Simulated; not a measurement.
WO3:

```xyz
8
Lattice="5.3031 0.0000 0.0000 0.0000 5.3031 0.0000 0.0000 0.0000 3.9348" Properties=species:S:1:pos:R:3 pbc="T T T"
W     0.0000    2.6515    0.2613
W     2.6515    0.0000    3.6735
O     0.0000    2.6515    1.9910
O     2.6515    0.0000    1.9438
O     1.3258    1.3258    0.0000
O     3.9773    1.3258    0.0000
O     3.9773    3.9773    0.0000
O     1.3258    3.9773    0.0000
```

```yaml
Program: an electronic-structure code
Task: relaxation of cell and atoms
Functional: PBE
Dispersion: D3(BJ)
Potentials_or_basis: built-in PAW
Cutoff: "420 eV (not typed: the program's choice for these potentials)"
k_mesh: 5 × 5 × 7
Occupations: fermi-dirac, width 0.05 eV
Spin: no spin polarisation
```

At the start: volume 13.83 Å³/atom.

Problem. Where does the relaxation end?

Solution. It ends after 10 steps and the volume is 14.22 Å³/atom (+2.8 %); space group P4/nmm (No. 129, to 0.05 Å).

Step by step:
| step | energy change (eV) | largest force (eV/Å) | volume (Å³) |
| --- | --- | --- | --- |
| 1 | 0.0000 | 0.9518 | 110.66 |
| 2 | -0.2314 | 0.1827 | 114.07 |
| 3 | -0.2342 | 0.1146 | 113.99 |
| 4 | -0.2370 | 0.1131 | 113.31 |
| 5 | -0.2369 | 0.0144 | 113.68 |
| 6 | -0.2369 | 0.0096 | 113.68 |
| 7 | -0.2369 | 0.0043 | 113.68 |
| 8 | -0.2519 | 0.0043 | 113.68 |
| 9 | -0.2517 | 0.0061 | 113.73 |
| 10 | -0.2520 | 0.0061 | 113.73 |

Final structure:
```yaml
crystal:
  lattice:
    - [5.32592, 0.00000, 0.00000]
    - [0.00000, 5.32592, 0.00000]
    - [0.00000, 0.00000, 4.00948]
  atoms:
    - { symbol: W, position: [0.00000, 0.50000, 0.07111] }
    - { symbol: W, position: [0.50000, 0.00000, 0.92889] }
    - { symbol: O, position: [0.00000, 0.50000, 0.50713] }
    - { symbol: O, position: [0.50000, 0.00000, 0.49287] }
    - { symbol: O, position: [0.25000, 0.25000, 0.00000] }
    - { symbol: O, position: [0.75000, 0.25000, 0.00000] }
    - { symbol: O, position: [0.75000, 0.75000, 0.00000] }
    - { symbol: O, position: [0.25000, 0.75000, 0.00000] }
```

Caveat: the plane-wave basis is chosen anew once the cell has moved, so the energies of steps on either side of that aren't comparable; the pressure holds a Pulay correction of +0.6 GPa for the finite cutoff.

Cost: a run of the PBE+D3(BJ) cell relaxation behind this (8 atoms in its input) needed 11 s on 4 threads of Intel Xeon 6975P-C (Granite Rapids), with a peak memory of 0.53 GiB. Command: `dft run input.yaml --threads 4 --pin off --max-ram 11264MiB --backend cpu --events-out ev --progress --plain --runs-dir out`. The host was shared, and the program was a development build.
